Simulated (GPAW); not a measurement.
Runs of GPAW 26.7.0 on WS2 (Tungstenite). Symmetry: P6_3/mmc, No. 194, hexagonal system. Conventional cell: a = 3.180 Å, b = 3.180 Å, c = 12.500 Å, α = 90.00°, β = 90.00°, γ = 120.00°. W (site symmetry -6m2) is surrounded by 6 S at 2.41 Å. S (site symmetry 3m) has 3 W at 2.41 Å as nearest neighbours. 

| task | level | potentials or basis | cell | k mesh | cutoff (eV) | smearing | eigensolver | optimizer | fmax | max steps | eps inf used | mesh quality | gap on the mesh (eV) | pressure (GPa) | relaxed volume (Å³/atom) | largest force (eV/Å) |
| --- | --- | --- | --- | --- | --- | --- | --- | --- | --- | --- | --- | --- | --- | --- | --- | --- |
| relaxation of cell and atoms | BLYP | PAW data sets generated in the run's folder for this functional, pw | relaxed | 6 × 6 × 2 | 600 | fermi-dirac 0.05 eV | davidson | BFGS | 0.02 eV/Å | 40 | - | coarse | (b) | 0.1 | 26.62 | 0.01 |
| one-shot levels on a semilocal density | r2SCAN | GPAW PAW data sets (gpaw-data 1.2.1), pw | P6_3/mmc, 18.24 Å³/atom | 5 × 5 × 1 | 500 | fermi-dirac 0.001 eV | - | - | - | - | 9.819 | coarse | 1.23 | - | - | - |
| dielectric tensor | LDA | the program's PAW data sets (release 1.2.1) made for this functional, pw | P6_3/mmc, 18.97 Å³/atom | 8 × 8 × 2 | 400 | fermi-dirac 0.001 eV | - | - | - | - | - | not flagged | 1.13 | - | - | - |
| relaxation of cell and atoms | revPBE+D4 | the program's PAW data sets (release 1.2.1) made for this functional, pw | relaxed | 6 × 6 × 2 | 600 | fermi-dirac 0.05 eV | - | LBFGS | 0.05 eV/Å | 40 | - | coarse | 0.77 | 0.1 | (c) | 0.02 |
| dielectric tensor | LDA | the program's PAW data sets (release 1.2.1) made for this functional, pw | P6_3/mmc, 18.61 Å³/atom | 8 × 8 × 2 | 400 | fermi-dirac 0.001 eV | - | - | - | - | - | not flagged | 1.12 | - | - | - |
| dielectric tensor | LDA | the program's PAW data sets (release 1.2.1) made for this functional, pw | P6_3/mmc, 17.15 Å³/atom | 8 × 8 × 2 | 400 | fermi-dirac 0.001 eV | - | - | - | - | - | not flagged | (a) | - | - | - |

Alike in all rows: no spin polarisation.

Fill in the values left out.

(a) 1.06; (b) 1.40; (c) 16.86.

Caveats: some runs use coarse meshes; spin-orbit coupling is left out, which moves the levels of the heavy elements; an odd mesh through Γ misses points on the zone boundary, where band edges often lie (some runs); the long-wavelength limit can be off by several per cent where d states take part (some runs); the real-space grid changes only in steps as the cell moves (some runs); the volume moved by over 15 % at a fixed basis, so the end points are rough (some runs); this functional lacks dispersion, which binds the layers, so the pressure and a relaxed spacing across them are unreliable, and here the layers came unbound (some runs); the volume moved by +46 % from the deposited cell, more than functionals usually miss (some runs).

A k mesh can miss the band edges, and the runs leave out spin-orbit coupling on W.

Runs at the PBE level aren't shown here.

Cost: 6 timed runs behind this (inputs of 6 atoms) took 3.1 to 14 min of wall time each (median 8.2 min), on one thread of various AMD EPYC, Arm Neoverse and Intel Xeon processors. Among them: revPBE+D4 cell relaxation, 11 min; BLYP cell relaxation, 14 min. Each time covers all that its run computed. The hosts were shared with other jobs, which can slow a run.
